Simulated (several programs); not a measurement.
# Many methods on one cell: BaZnAsF (P4/nmm)

BaZnAsF (P4/nmm) from a database of computed structures, relaxed with r2SCAN in the unnamed code, was computed with several methods. The symmetry is P4/nmm (No. 129, tetragonal); conventional cell a = 4.235 Å, c = 9.557 Å, 21.42 Å³ an atom. Around Ba lie 4 F at 2.63 Å and 4 As at 3.46 Å; around Zn lie 4 As at 2.58 Å; around As lie 4 Zn at 2.58 Å and 4 Ba at 3.46 Å; around F lie 4 Ba at 2.63 Å. Calculated for a static, non-magnetic cell.

```
Ba Zn As F
1.0
     4.23496    0.00000    0.00000
     0.00000    4.23496    0.00000
     0.00000    0.00000    9.55662
Ba Zn As F
2 2 2 2
Direct
  0.00000 0.50000 0.83653
  0.50000 0.00000 0.16347
  0.50000 0.50000 0.50000
  0.00000 0.00000 0.50000
  0.00000 0.50000 0.34545
  0.50000 0.00000 0.65455
  0.50000 0.50000 0.00000
  0.00000 0.00000 0.00000
```

Gaps and times are for a single point on this cell; volume and bulk modulus come from each method's own relaxation or energy curve at fixed shape, which is too stiff where a cell has free coordinates or axes. Times are rough, from shared hosts (Arm Neoverse V1; Intel Xeon Platinum 8488C). Each method has its own mesh and cell size. A dagger marks a closed or tiny gap in a crystal that DFT finds insulating: a failure of the method or a wrong SCF state. A double dagger marks a value from a curve with shape and coordinates held. PM6 (MOPAC), PM7 (MOPAC), GFN2-xTB (tblite) treat a cluster of cells at its zone centre, which samples few k points: where these miss a band edge, the gap comes out too large for that reason alone. Gaps from k meshes are read at a limited set of points (mesh, symmetry points, PBE's band edges), so each method's own least gap may be somewhat smaller. xTB and the PM methods were fitted mostly to molecules, and can miss a solid's gap by electronvolts. Minimal bases can be far off for gaps. Times of the plane-wave ladder aren't listed, since it ran on unlike processors and cards. GLLB-SC's gap includes the derivative discontinuity. d marks a direct gap, i an indirect one (no mark: not told apart), a dash a value that wasn't computed or didn't pass its checks.

```
                              method              kind  gap (eV)  own volume (Å³/atom)  bulk modulus (GPa)  atoms computed  processor time
                              PBEsol         semilocal         –                 20.67                   –               8               –
                   GFN2-xTB (tblite)     tight binding     0.00†                     –                   –         cluster               –
light PBE (260 eV and a coarse mesh)  light plane-wave    0.18 d                     –                   –               8           3.2 s
                         PM7 (MOPAC)    semi-empirical      3.98                     –                   –         cluster               –
                                 LDA         semilocal    0.13 d                 19.88                   –               8               –
                      PBE/SZV (CP2K)       small basis    1.48 d                     –                   –               8               –
                                 PBE         semilocal    0.26 d                 21.91                 57‡               8               –
                         PM6 (MOPAC)    semi-empirical      3.31                     –                   –         cluster               –
                              r2SCAN         semilocal    0.59 d                 21.42                 64‡               8               –
                     PBE/DZVP (CP2K)       small basis    0.37 d                22.49‡                 56‡               8               –
                      GLLB-SC (GPAW)   model potential      0.50                     –                   –               8               –
                             LC-ωPBE            hybrid    5.17 d                     –                   –               8               –
                             PBE+SOC         semilocal    0.16 d                     –                   –               8               –
                               HSE06            hybrid    1.02 d                     –                   –               8               –
                                PBE0            hybrid    1.67 d                     –                   –               8               –
```

Against HSE06 (1.02 eV) and with closed or daggered gaps left aside, the nearest gap at the points sampled is that of r2SCAN (-0.43 eV) and the farthest that of LC-ωPBE (+4.15 eV). HSE06 is only a yardstick of convenience, and nearness to it can be luck.

Volumes against r2SCAN's: PBEsol -3.5 %, LDA -7.2 %, PBE +2.3 %.

Runs without a result: GFN1-xTB (tblite) (single point).

Only the rows marked +SOC include spin-orbit coupling.
